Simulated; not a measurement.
Crystal: Fe2B.

```
Fe B
1.0
    -2.54950    2.54950    2.12000
     2.54950   -2.54950    2.12000
     2.54950    2.54950   -2.12000
Fe B
4 2
Cartesian
  1.6980 0.8515 2.1200
  -0.8515 1.6980 2.1200
  0.8515 1.6980 0.0000
  3.4010 0.8515 0.0000
  0.0000 0.0000 1.0600
  0.0000 0.0000 3.1800
```

```yaml
Program: an electronic-structure code
Task: relaxation of cell and atoms
Functional: LDA
Potentials_or_basis: built-in PAW
Cutoff: "420 eV (not typed: the program's choice for these potentials)"
k_mesh: 8 × 8 × 8
Occupations: fermi-dirac, width 0.05 eV
Spin: collinear spin, ferromagnetic start
Starting_moments: "[3.0, 3.0, 3.0, 3.0, 0.0, 0.0] μB"
```

At the start: volume 9.19 Å³/atom.

Where does the relaxation end?

It ends after 8 steps and the volume is 8.24 Å³/atom (-10.3 %); space group I4/mcm (No. 140, to 0.05 Å); moment 5.07 μB per cell.

Step by step:
```tsv
step	energy change (eV)	largest force (eV/Å)	volume (Å³)
1	0.0000	0.0089	55.12
2	-0.3520	0.0694	52.16
3	-0.4638	0.0494	48.78
4	-0.4738	0.0089	49.50
5	-0.4739	0.0074	49.48
6	-0.4688	0.0080	49.48
7	-0.4689	0.0027	49.46
8	-0.4689	0.0027	49.46
```

Final structure:
```
Fe B
1.0
    -2.46431    2.46431    2.03628
     2.46431   -2.46431    2.03628
     2.46431    2.46431   -2.03628
Fe B
4 2
Direct
  0.66349 0.83651 0.50000
  0.83651 0.33651 0.17302
  0.33651 0.16349 0.50000
  0.16349 0.66349 0.82698
  0.25000 0.25000 0.00000
  0.75000 0.75000 0.00000
```

Caveat: the plane-wave basis is chosen anew once the cell has moved, so the energies of steps on either side of that aren't comparable; the PAW data sets come from PBE, with cores solved anew for the run's functional, which leaves a small shift of forces and pressure.

Timing: a run of the LDA cell relaxation behind this (6 atoms in its input) took 2 min on 2 threads of Arm Neoverse V1, with a peak memory of 0.53 GiB. Launch command: `dft run input.yaml --threads 2 --pin off --max-ram 5632MiB --backend cpu --events-out ev --progress --plain --runs-dir out`. The host was shared, so the time is rough. The program was a development build.
